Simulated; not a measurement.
Runs of the program on VSe2. Symmetry: P-3m1, No. 164, trigonal system. Conventional cell: a = 3.355 Å, b = 3.355 Å, c = 6.134 Å, α = 90.00°, β = 90.00°, γ = 120.00°. Around Se (site symmetry 3m) lie 3 V at 2.47 Å. Around V (site symmetry -3m) lie 6 Se at 2.47 Å.

```tsv
task	level	cell	k mesh	smearing	atoms under strain	gap on the mesh (eV)	pressure (GPa)	moment (μB)	relaxed volume (Å³/atom)
phonons	PBEsol	as given	7 × 7 × 4	fermi-dirac 0.05 eV	-	none	-	0.60	-
relaxation of cell and atoms	revPBE+D4	relaxed	9 × 9 × 5	fermi-dirac 0.05 eV	-	-	0.0	(c)	18.80
relaxation of cell and atoms	BLYP+D3(BJ)	relaxed	9 × 9 × 5	fermi-dirac 0.05 eV	-	-	0.0	0.67	18.82
elastic constants	PBEsol	as given	7 × 7 × 4	fermi-dirac 0.05 eV	relaxed	none	-2.3	0.60	-
relaxation of cell and atoms	BLYP+D4	relaxed	9 × 9 × 5	fermi-dirac 0.05 eV	-	none	0.0	(b)	19.89
single point	PBE	as given	9 × 9 × 5	gaussian 0.029 eV	-	none	(a)	0.72	-
```

Alike in all rows: potentials or basis built-in PAW; spin collinear, ferromagnetic start; cutoff (eV) 420.

**Question.** Estimate the missing entries.

**Answer.** (a) 3.0; (b) 0.73; (c) 0.64.

Caveats: the PAW data sets come from PBE, with cores solved anew for the run's functional, which leaves a small shift of forces and pressure (some runs); this functional lacks dispersion, which binds the layers, so the pressure and a relaxed spacing across them are unreliable (some runs); the plane-wave basis is chosen anew once the cell has moved, so the energies of steps on either side of that aren't comparable (some runs); elastic constants of metals need much finer meshes, so these are rough (some runs).

A k mesh can miss the band edges, and the runs leave out spin-orbit coupling on Se.

A gap of «none» marks a metal or a gap under the smearing width.

Wall times: PBE single point (3 atoms), 3.1 s; BLYP+D3(BJ) cell relaxation (3 atoms), 21 s; revPBE+D4 cell relaxation (3 atoms), 22 s; BLYP+D4 cell relaxation (3 atoms), 23 s; PBEsol phonon run, 34 s; PBEsol elastic-constant run (3 atoms), 83 s. They ran on 2 threads of AMD EPYC 7R13 (Zen 3) or Intel Xeon 6975P-C (Granite Rapids). This isn't a like-for-like benchmark. The hosts were shared, so the times are rough. The program was a development build.
